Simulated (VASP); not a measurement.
# SiGe (P6_3mc) in VASP: further runs, part 2 of 2

VASP 6.6.1. Earlier steps stand in the parts before.

### 5 Single point, PBEsol

Input file INCAR:

```
PREC = Accurate ; ENCUT = 520
EDIFF = 1E-6 ; ISMEAR = 0
SIGMA = 0.1 ; LREAL = False
LASPH = True ; NELM = 60
ALGO = Fast ; ISIF = 2
LWAVE = False ; LCHARG = False
GGA = PS ; NBANDS = 26
```

Input file KPOINTS:

```
Automatic mesh
0
Gamma
  6 6 4
```

Input file POSCAR:

```
SiGe
1.0
    3.9044512986      0.0000000000      0.0000000000
   -1.9522256493      3.3813540124      0.0000000000
    0.0000000000      0.0000000000      6.4507830000
Si Ge
2 2
Direct
    0.6666666700      0.3333333300      0.8746070000
    0.3333333300      0.6666666700      0.3746070000
    0.6666666700      0.3333333300      0.5003920000
    0.3333333300      0.6666666700      0.0003920000
```

Potentials or basis: VASP PAW PBE potentials, release 64 (Si, Ge_d).

The run is started by

```
$ cat potpaw_PBE.64/Si/POTCAR potpaw_PBE.64/Ge_d/POTCAR > POTCAR
$ mpirun -np 1 vasp_std > vasp.out
```

OUTCAR:

```text
PREC = Accurate
   ENCUT = 520
   EDIFF = 1E-6
   ISMEAR = 0
   LREAL = False
   LASPH = True
   NELM = 60
   ISIF = 2
   GGA = PS

 ion  position               nearest neighbor table
   1  0.667  0.333  0.875-   4 2.40   4 2.40   4 2.40   3 2.41
   2  0.333  0.667  0.375-   3 2.40   3 2.40   3 2.40   4 2.41
   3  0.667  0.333  0.500-   2 2.40   2 2.40   2 2.40   1 2.41
   4  0.333  0.667  0.000-   1 2.40   1 2.40   1 2.40   2 2.41

  LATTYP: Found a hexagonal cell.
 ALAT       =     3.9044512986
 C/A-ratio  =     1.6521612146

  Lattice vectors:

 A1 = (   3.9044512986,   0.0000000000,   0.0000000000)
 A2 = (  -1.9522256493,   3.3813540124,   0.0000000000)
 A3 = (   0.0000000000,   0.0000000000,   6.4507830000)

Analysis of symmetry for initial positions (statically):
=====================================================================
 Subroutine PRICEL returns:
 Original cell was already a primitive cell.

 Routine SETGRP: Setting up the symmetry group for a
 hexagonal supercell.

 Subroutine GETGRP returns: Found 12 space group operations
 (whereof  6 operations were pure point group operations)
 out of a pool of 24 trial point group operations.

The static configuration has the point symmetry C_3v.
 The point group associated with its full space group is C_6v.

Analysis of symmetry for dynamics (positions and initial velocities):
=====================================================================
 Subroutine PRICEL returns:
 Original cell was already a primitive cell.

 Routine SETGRP: Setting up the symmetry group for a
 hexagonal supercell.

 Subroutine GETGRP returns: Found 12 space group operations
 (whereof  6 operations were pure point group operations)
 out of a pool of 24 trial point group operations.

The dynamic configuration has the point symmetry C_3v.
 The point group associated with its full space group is C_6v.

 Subroutine INISYM returns: Found 12 space group operations
 (whereof  6 operations are pure point group operations),
 and found     1 'primitive' translations

----------------------------------------------------------------------------------------

                                     Primitive cell

  volume of cell :      85.1654

  direct lattice vectors                    reciprocal lattice vectors
     3.904451299  0.000000000  0.000000000     0.256117934  0.147869758  0.000000000
    -1.952225649  3.381354012  0.000000000     0.000000000  0.295739516  0.000000000
     0.000000000  0.000000000  6.450783000     0.000000000  0.000000000  0.155019941

  length of vectors
     3.904451299  3.904451299  6.450783000     0.295739516  0.295739516  0.155019941

  position of ions in fractional coordinates (direct lattice)
     0.666666670  0.333333330  0.874607000
     0.333333330  0.666666670  0.374607000
     0.666666670  0.333333330  0.500392000
     0.333333330  0.666666670  0.000392000

  ion indices of the primitive-cell ions
   primitive index   ion index
                 1           1
                 2           2
                 3           3
                 4           4

----------------------------------------------------------------------------------------

[... 21 lines left out ...]

 Found     21 irreducible k-points:

 Following reciprocal coordinates:
            Coordinates               Weight
  0.000000  0.000000  0.000000      1.000000
  0.166667  0.000000  0.000000      6.000000
  0.333333  0.000000  0.000000      6.000000
  0.500000  0.000000  0.000000      3.000000
  0.166667  0.166667  0.000000      6.000000
  0.333333  0.166667  0.000000     12.000000
[... 13 lines left out ...]
  0.333333  0.166667  0.500000     12.000000
  0.333333  0.333333  0.500000      2.000000
   k-points           NKPTS =     21   k-points in BZ     NKDIM =     21   number of bands    NBANDS=     26
   number of dos      NEDOS =    301   number of ions     NIONS =      4
   total plane-waves  NPLWV =  43200
   dimension x,y,z NGX =    30 NGY =   30 NGZ =   48
   dimension x,y,z NGXF=    60 NGYF=   60 NGZF=   96
   ions per type =               2   2
   NGX,Y,Z   is equivalent  to a cutoff of  12.77, 12.77, 12.37 a.u.
   NGXF,Y,Z  is equivalent  to a cutoff of  25.55, 25.55, 24.74 a.u.
 SYSTEM =  unknown system
   PREC   = accura    normal or accurate (medium, high low for compatibility)
   ISTART =      0    job   : 0-new  1-cont  2-samecut
   ICHARG =      2    charge: 1-file 2-atom 10-const
   ISPIN  =      1    spin polarized calculation?
   LNONCOLLINEAR =      F non collinear calculations
   LSORBIT =      F    spin-orbit coupling
   LASPH  =      T    aspherical Exc in radial PAW
   ENCUT  =  520.0 eV  38.22 Ry    6.18 a.u.   7.26  7.26 11.99*2*pi/ulx,y,z
   NELM   =     60;   NELMIN=  2; NELMDL= -5     # of ELM steps
   EDIFF  = 0.1E-05   stopping-criterion for ELM
   LREAL  =      F    real-space projection
   EDIFFG = 0.1E-04   stopping-criterion for IOM
   NSW    =      0    number of steps for IOM
   IBRION =     -1    ionic relax: 0-MD 1-quasi-New 2-CG
   NFREE  =      0    steps in history (QN), initial steepest desc. (CG)
   ISIF   =      2    stress and relaxation
   ISYM   =      2    0-nonsym 1-usesym 2-fastsym
   POTIM  = 0.5000    time-step for ionic-motion
   TEBEG  =    0.0;   TEEND  =   0.0 temperature during run
   PSTRESS=    0.0 pullay stress
   NELECT =      36.0000    total number of electrons
   NUPDOWN=      -1.0000    fix difference up-down
   EMIN   =  10.00;   EMAX   =-10.00  energy-range for DOS
   EFERMI =   0.00;   METHOD = LEGACY
   ISMEAR =     0;   SIGMA  =   0.10  broadening in eV -4-tet -1-fermi 0-gaus
   EFERMI_NEDOS =   21; number of points for ismear=-14 and -15
   IALGO  =     68    algorithm
   IMIX   =      4    mixing-type and parameters
     AMIX     =   0.40;   BMIX     =  1.00
     AMIX_MAG =   1.60;   BMIX_MAG =  1.00
  volume/ion in A,a.u.               =      21.29       143.68
  Fermi-wavevector in a.u.,A,eV,Ry     =   1.228631  2.321775 20.538443  1.509533
  Thomas-Fermi vector in A             =   2.363549
   LORBIT       =      0    0 simple, 1 ext, 2 COOP (PROOUT), +10 PAW based schemes
   GGA     = PS    functional components
   LHFCALC =     F    Hartree Fock is set to
   AEXX    =    0.0000 exact exchange contribution
   IVDW    =     0    specifies the selected vdW correction
   LEPSILON=     F    determine dielectric tensor
   LRPA    =     F    only Hartree local field effects (RPA)
 non-spin polarized calculation
 RMM-DIIS sequential band-by-band and
 Gauss-broadening in eV      SIGMA  =   0.10
  energy-cutoff  :      520.00
  volume of cell :       85.17
 maximum number of plane-waves:      2316
 NGX is ok and might be reduce to    30
   NGX = 15   NGY = 15   NGZ = 23

 number of electron      35.9999968 magnetization

 Free energy of the ion-electron system (eV)
  ---------------------------------------------------
  ext. energy  EPLUGINS =         0.00000000
  ---------------------------------------------------
  free energy    TOTEN  =       -21.22813004 eV

  energy without entropy =      -21.22804184  energy(sigma->0) =      -21.22808594

 E-fermi :   5.6965     XC(G=0):  -9.8656

 val. band max:        5.5258460664   @ k =   0.0000   0.0000   0.0000
 cond. band min:       5.8785774760   @ k =   0.5000   0.0000   0.0000
 fundamental gap:      0.3527314096
 Fermi energy:         5.6964718058

 k-point     1 :       0.0000    0.0000    0.0000
  band No.  band energies     occupation
      1     -18.9967      2.00000
      2     -18.9966      2.00000
      3     -18.9915      2.00000
      4     -18.9915      2.00000
      5     -18.9884      2.00000
      6     -18.9884      2.00000
[... 598 lines left out ...]
     25      12.2803      0.00000
     26      12.3277      0.00000

------------------------ aborting loop because EDIFF is reached ----------------------------------------

  FORCE on cell =-STRESS in cart. coord.  units (eV):
  Direction    XX          YY          ZZ          XY          YZ          ZX
  --------------------------------------------------------------------------------------
  -------------------------------------------------------------------------------------
  Total       -0.0741344     -0.0741344     -0.2763727      0.0000000      0.0000000      0.0000000
  in kB       -1.3946565     -1.3946565     -5.1992738      0.0000000      0.0000000      0.0000000
  external PRESSURE =      -2.6628622 kB  Pullay stress =       0.0000000 kB

 VOLUME and BASIS-vectors are now :
 -----------------------------------------------------------------------------
  energy-cutoff  :      520.00
  volume of cell :       85.17
      direct lattice vectors                 reciprocal lattice vectors
     3.904451299  0.000000000  0.000000000     0.256117934  0.147869758  0.000000000
    -1.952225649  3.381354012  0.000000000     0.000000000  0.295739516  0.000000000
     0.000000000  0.000000000  6.450783000     0.000000000  0.000000000  0.155019941

 POSITION                                       TOTAL-FORCE (eV/Angst)
 -----------------------------------------------------------------------------------
      1.95223      1.12712      5.64190        -0.000000      0.000000     -0.004415
     -0.00000      2.25424      2.41651         0.000000      0.000000     -0.004415
      1.95223      1.12712      3.22792         0.000000     -0.000000      0.004415
     -0.00000      2.25424      0.00253        -0.000000      0.000000      0.004415
 -----------------------------------------------------------------------------------
    total drift:                                0.000001     -0.000000      0.001107

  FREE ENERGIE OF THE ION-ELECTRON SYSTEM (eV)
  ---------------------------------------------------
  free  energy   TOTEN  =       -21.2281300380 eV

  energy  without entropy=      -21.2280418410  energy(sigma->0) =      -21.22808594
```

OSZICAR:

```text
N       E                     dE             d eps       ncg     rms          rms(c)
DAV:   1     0.266765734147E+03    0.26677E+03   -0.17554E+04  1250   0.297E+03
DAV:   2     0.221496855366E+02   -0.24462E+03   -0.23575E+03  1100   0.625E+02
DAV:   3    -0.199016699434E+02   -0.42051E+02   -0.41616E+02  1298   0.156E+02
DAV:   4    -0.215683073549E+02   -0.16666E+01   -0.16632E+01  1324   0.339E+01
DAV:   5    -0.216036855510E+02   -0.35378E-01   -0.35368E-01  1350   0.563E+00    0.582E+00
RMM:   6    -0.213476538609E+02    0.25603E+00   -0.84763E-02  1401   0.221E+00    0.344E+00
RMM:   7    -0.212243086003E+02    0.12335E+00   -0.18893E-01  1415   0.291E+00    0.201E-01
RMM:   8    -0.212271439426E+02   -0.28353E-02   -0.20363E-02  1492   0.110E+00    0.123E-01
RMM:   9    -0.212279067016E+02   -0.76276E-03   -0.67527E-03  1716   0.576E-01    0.169E-01
RMM:  10    -0.212279746332E+02   -0.67932E-04   -0.70319E-04  1776   0.161E-01    0.223E-01
RMM:  11    -0.212281282536E+02   -0.15362E-03   -0.24099E-04  1443   0.864E-02    0.753E-02
RMM:  12    -0.212281295518E+02   -0.12981E-05   -0.43366E-05  1493   0.461E-02    0.620E-02
RMM:  13    -0.212281300380E+02   -0.48627E-06   -0.88341E-06  1386   0.206E-02
   1 F= -.21228130E+02 E0= -.21228086E+02  d E =-.881970E-04
```

Run time: 23 s. Hardware: 1 thread of Intel Xeon 6975P-C (Granite Rapids), shared host; peak memory 0.21 GiB.

What came out:

| Item | Value |
| --- | --- |
| Free energy | -21.2281 eV |
| Pressure | -0.3 GPa |
| Largest force | 0.004 eV/Å |
| Band gap on the k mesh | 0.35 eV, indirect (least direct gap 0.40 eV) |

Forces on the atoms (eV/Å):
```
Si   0.000  0.000 -0.004
Si   0.000  0.000 -0.004
Ge   0.000  0.000  0.004
Ge   0.000  0.000  0.004
```

Stress tensor (GPa, compression positive):
```
-0.14  0.00  0.00
 0.00 -0.14  0.00
 0.00  0.00 -0.52
```

Caveat: the PAW data sets were made with another functional, which shifts forces and pressure a little. A hybrid or GW would open this gap; PBEsol tends to underestimate it.

### 6 Overview

```tsv
cell	k mesh	smearing	gap on the mesh (eV)	pressure (GPa)	largest force (eV/Å)
strained and moved within the space group	12 × 12 × 6	gaussian 0.05 eV	0.39	4.5	1.02
strained and moved within a subgroup	12 × 12 × 6	gaussian 0.05 eV	none	3.9	2.69
as given	6 × 6 × 4	gaussian 0.1 eV	0.35	-0.3	-
```

Alike in all rows: task single point; level PBEsol; potentials or basis VASP PAW PBE potentials, release 64 (Si, Ge_d); no spin polarisation; cutoff (eV) 520.

Caveats: the PAW data sets were made with another functional, which shifts forces and pressure a little.

Absolute energies hang on the potentials; compare differences alone.
